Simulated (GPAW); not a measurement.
Set up this calculation in GPAW 26.7.0, as an ASE script.

```yaml
Task: relaxation of cell and atoms
Functional: LDA
Potentials_or_basis: the program's PAW data sets (release 1.2.1) made for this functional
Cutoff: 600 eV
Basis: pw
k_mesh: 12 × 12 × 12
Occupations: fermi-dirac, width 0.05 eV
Spin: collinear spin, ferromagnetic start
Starting_moments: "[2.0] μB"
Target_pressure: 10 GPa
Maxiter: 150
Optimizer: BFGS
Fmax: 0.02 eV/Å
Max_steps: 60
Target_pressure: 10 GPa
Convergence: density=1e-05 forces=0.0001
```

The structure of V lies in V.xyz:

```xyz
1
Lattice="-1.5143500000 1.5143500000 1.5143500000 1.5143500000 -1.5143500000 1.5143500000 1.5143500000 1.5143500000 -1.5143500000" Properties=species:S:1:pos:R:3 pbc="T T T"
V      0.0000000000      0.0000000000      0.0000000000
```

These files were run (other wordings do the same):

run.py

```python
from ase.filters import FrechetCellFilter
from ase.io import read, write
from ase.optimize import BFGS
from ase.units import GPa
from gpaw import GPAW, PW

atoms = read('V.xyz')
atoms.set_initial_magnetic_moments([2.0])

calc = GPAW(mode=PW(600),
            xc='LDA',
            kpts={'size': (12, 12, 12), 'gamma': True},
            occupations={'name': 'fermi-dirac', 'width': 0.05},
            nbands=15,
            convergence={'density': 1e-05, 'forces': 0.0001},
            maxiter=150,
            txt='gpaw.txt')
atoms.calc = calc
opt = BFGS(FrechetCellFilter(atoms, scalar_pressure=10 * GPa), trajectory='relax.traj', logfile='-')
done = opt.run(fmax=0.02, steps=60)
calc.write('gs.gpw')
write('result.traj', atoms)
print('Converged:', done)
print('Cell:', atoms.cell.cellpar().round(4))
print('Volume:', round(atoms.get_volume(), 4))
print(atoms.get_scaled_positions().round(5))
```

Potentials or basis: the program's PAW data sets (release 1.2.1) made for this functional, pw.

Run with:

```bash
$ OMP_NUM_THREADS=1 python run.py
```

Results of the run:

```yaml
Relaxed_volume: 12.00 Å³/atom
Relaxed_cell: a = 2.498 Å, b = 2.498 Å, c = 2.498 Å, α = 109.47°, β = 109.47°, γ = 109.47°
Space_group_after_relaxing_to_0.05_Å: Im-3m (No. 229)
Energy_change_on_relaxing_the_enthalpy_is_what_falls: -62.5 meV/atom
Ionic_steps: 4
Pressure_after_relaxing: 9.9 GPa
Band_gap_on_the_k_mesh: none (metal or under the smearing width)
Net_moment: 0.00 μB per cell
```

Caveat: each step starts from the last one's moments, so a moment once lost doesn't come back; the real-space grid changes only in steps as the cell moves.

It took 54 s on 1 thread of Arm Neoverse V2, with other jobs on the host, peak memory 0.18 GiB.
